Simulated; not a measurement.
# BiB$_{3}$O$_{6}$: input and output

input.yaml

```yaml
crystal:
  lattice:
    - [3.545302, 2.48759, 0.0]
    - [3.545302, -2.48759, 0.0]
    - [1.746066, 0.0, -6.245282]
  atoms:
    - { symbol: B, position: [0.709, 0.291, 0.5] }
    - { symbol: B, position: [0.308, 0.196, 0.306] }
    - { symbol: B, position: [0.804, 0.692, 0.694] }
    - { symbol: Bi, position: [0.0, 0.0, 0.0] }
    - { symbol: O, position: [0.395, 0.313, 0.451] }
    - { symbol: O, position: [0.687, 0.605, 0.549] }
    - { symbol: O, position: [0.498, 0.086, 0.124] }
    - { symbol: O, position: [0.914, 0.502, 0.876] }
    - { symbol: O, position: [0.793, 0.023, 0.684] }
    - { symbol: O, position: [0.977, 0.207, 0.316] }
  symmetry: { tolerance: 0.0003 }
kpoints:
  mp_grid: { grid: [6, 6, 4], shift: [0, 0, 0] }
  band_path:
    path:
      - [0.0, 0.0, 0.0]
      - [0.38270177, -0.38270177, 0.0]
      - [-0.38270177, -0.61729823, 0.0]
      - [-0.5, -0.5, 0.0]
      - [0.0, 0.0, 0.0]
      - [-0.5, -0.5, -0.5]
      - [-0.3436329, -0.6563671, -0.5]
      - [0.3436329, -0.3436329, -0.5]
      - [0.0, 0.0, -0.5]
      - [0.0, 0.0, 0.0]
      - [0.0, -0.5, -0.5]
    npoints: 7
magnetization:
  spin_polarized: false
scf:
  occupations: { method: fermi_dirac }
  lower_state_search: "off"
  max_iter: 200
hamiltonian:
  pseudopotentials: { kind: paw }
  xc: pbe
basis:
  ecutwfc: 420
  fft_grid_basis: typed
output:
  forces: true
  stress: true
  eigenvalues: true
  populations: true
  elf: true
  write_potential: true
  volumetric_format: npy
  dos:
    e_range: [-12, 8]
    de: 0.05
    projected: { site_lists: { B: [B], Bi: [Bi], O: [O] } }
  write_density: true
checkpoint:
  read: saved_state
```

Launched with:

```sh
dft run input.yaml --threads 1 --pin off --max-ram 2560MiB --backend cpu --events-out ev --progress --plain --runs-dir out
```

The run starts from an earlier solution of this cell. 

Output (shortened):

```
Pseudopotentials: kind: paw
Pseudopotential: B, paw, valence charge 3, recommended cutoff 420 eV (normal), B.paw
Pseudopotential: Bi, paw, valence charge 15, recommended cutoff 420 eV (normal), Bi.paw
Pseudopotential: O, paw, valence charge 6, recommended cutoff 420 eV (normal), O.paw
Functional definition: PBE
  exchange = pbe_x(kappa = kappa, mu = beta*pi^2/3)
  correlation = pbe_c(beta = beta)
Crystal: 10 atoms, lattice volume = 110.158 Å³
Basis set: ecut = 420 eV, 2157 PW (Γ), exchange–correlation on 60×60×90 points (8 copies of the dense FFT grid, shifted against one another)
Bands: 40, of which v1, the nominal top of the filled ones, is band 30 counted from 1 (29 counted from 0)
Symmetry: 2 space group operations
Space group: C2 (ITA 5), of the structure as read, at distance tolerance 1.4e-3 Å
k-points: 47 of 144 (time reversal used)
Initial density: read from a saved state, or passed on in memory by an earlier SCF of this step, an earlier step, the calling program or the single point that the run made first
Functional: x = pbe(κ = 0.804, μ = 0.2195), c = pbe(β = 0.0667)
SCF iter   1: F=—  Δρ=8.57e-4  dr2=3.89e-4
SCF iter   2: F=—  Δρ=4.11e-4  dr2=7.14e-5
SCF iter   3: F=—  Δρ=1.55e-4  dr2=1.68e-5
SCF iter   4: F=—  Δρ=3.45e-5  dr2=1.40e-6
SCF iter   5: F=—  Δρ=2.17e-5  dr2=3.04e-7
SCF iter   6: F=-16275.3065 eV  Δρ=7.14e-6  dr2=3.12e-8
Free energy (F): -16275.3065 eV
Harris-Foulkes:  -16275.3065 eV  (|F-HF|=1.39e-7)
Internal energy: -16275.3065 eV  (E = F + TS)
E sigma→0 (E₀):  -16275.3065 eV
Fermi energy:    7.6147 eV
--- Per-component energies (eV) ---
  E_band       = -254.0227
  E_kinetic    = 1516.0410
  E_local      = -4248.4674  (includes V_loc(G=0)·N_el)
  E_nonlocal   = 890.5157
  E_hartree    = 1464.0146
  E_xc         = -690.6941
  E_vxc        = -823.6698  (∫ρ·V_xc dr)
  E_paw        = -11853.8074  (= ΣΔE_a)
  E_vpaw       = -516.4820  (= ΣTr[D̂ρ^β])
  E_aug_tail   = 0.0148  (compensation charges beyond the density's cutoff)
  E_ewald      = -3352.9238
  E_smearing   =  0.0000  (= −TS)
--- Forces (eV/Å), atoms counted from 1 ---
  atom   1  B      0.0000     0.0349     0.0000
  atom   2  B     -0.2593    -0.1166     0.0878
  atom   3  B      0.2593    -0.1166    -0.0878
  atom   4  Bi     0.0000     1.1646     0.0000
  atom   5  O     -0.1023    -0.4630    -0.3127
  atom   6  O      0.1023    -0.4630     0.3127
  atom   7  O     -0.4142    -0.1955     0.1836
  atom   8  O      0.4142    -0.1955    -0.1836
  atom   9  O     -0.2159     0.1754    -0.0891
  atom  10  O      0.2159     0.1754     0.0891
--- Stress (GPa, compression-positive) ---
        8.4554       0.0000      -0.3802
        0.0000       8.4560       0.0000
       -0.3802       0.0000       8.9606
  P = ⅓ Tr σ = 8.6240 GPa (86.240 kbar)
```

Origin: a database entry at a rescaled volume.

Problem. How long did it run, and on what?

Solution. Cost: 44 s on 1 thread of Arm Neoverse V2, with other jobs on the host, peak memory 0.48 GiB (start from a saved density).
